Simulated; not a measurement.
Cell and atoms are relaxed with the symmetry kept. Start:

```
CELL_PARAMETERS angstrom
3.15600 0.00000 0.00000
0.00000 3.15600 0.00000
0.00000 0.00000 3.15600
ATOMIC_POSITIONS crystal
Zn 0.50000 0.50000 0.50000
Ag 0.00000 0.00000 0.00000
```

Theory: DFT PBE, scalar-relativistic, plane waves, PAW.

Settings: cutoff 420 eV, Γ-centred mesh 14×14×14 on the computed 2-atom cell, Gaussian smearing of 0.10 eV; no spin polarisation.

Task: What does it relax to?

Result: The volume rises by 0.40 Å³/atom to 16.12 Å³/atom, and the energy falls by 2.9 meV/atom. Final structure:
Space group Pm-3m (No. 221). a = 3.183 Å, b = 3.183 Å, c = 3.183 Å, α = 90.00°, β = 90.00°, γ = 90.00°
| atom | site | symmetry | x | y | z |
| --- | --- | --- | --- | --- | --- |
| Zn | 1b | m-3m | 0.5000 | 0.5000 | 0.5000 |
| Ag | 1a | m-3m | 0.0000 | 0.0000 | 0.0000 |

Course of the relaxation (steps run on the plane waves of an earlier cell, and the basis is chosen afresh near the end, so energy and pressure can step there; trial steps that raised the energy were taken back; energies are free energies):

```
step E − E_final (meV/atom) P (GPa) V (Å³/atom)
   1                     2.9     2.45        15.72
   2                     0.3    -0.40        16.18
   3                     0.2    -0.02        16.12
   4                     0.0    -0.03        16.12
```

Time and hardware: a run of the PBE cell relaxation behind this (2 atoms in its input) needed 9.1 s of wall time on 2 threads of Arm Neoverse V1. Launch command: `dft run input.yaml --threads 2 --pin off --max-ram 5120MiB --backend cpu --events-out ev --progress --plain --runs-dir out`. The host was shared, so the time is rough. The program was a development build.
